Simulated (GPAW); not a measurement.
Ta3Ru:

```
CELL_PARAMETERS angstrom
0.00000 3.21829 3.21829
3.21829 0.00000 3.21829
3.21829 3.21829 0.00000
ATOMIC_POSITIONS crystal
Ta 0.50000 0.50000 0.50000
Ta 0.75000 0.75000 0.75000
Ta 0.25000 0.25000 0.25000
Ru 0.00000 0.00000 0.00000
```

The cell comes from a database or a generator and needn't be the stable form of this composition.

Base run:

* Program: GPAW 26.7.0
* Functional: PBEsol
* Potentials or basis: PAW data sets generated in the run's folder for this functional
* Cutoff: 600 eV
* Basis: pw
* k mesh: 7 × 7 × 7
* Occupations: fermi-dirac, width 0.05 eV
* Spin: no spin polarisation

Its results: pressure -4.8 GPa.

**Question.** The run is repeated on the same cell with these changes: functional from PBEsol to LDA; potentials or basis from PAW data sets generated in the run's folder for this functional to the program's PAW data sets (release 1.2.1) made for this functional. What comes out?

**Answer.** Pressure -10.5 GPa.

Wall-clock times with 4 atoms in the input: LDA band structure, 3 min; PBEsol band structure, 3.1 min. They ran on one thread of Arm Neoverse V2. This isn't a like-for-like benchmark. The hosts were shared, so the times are rough.
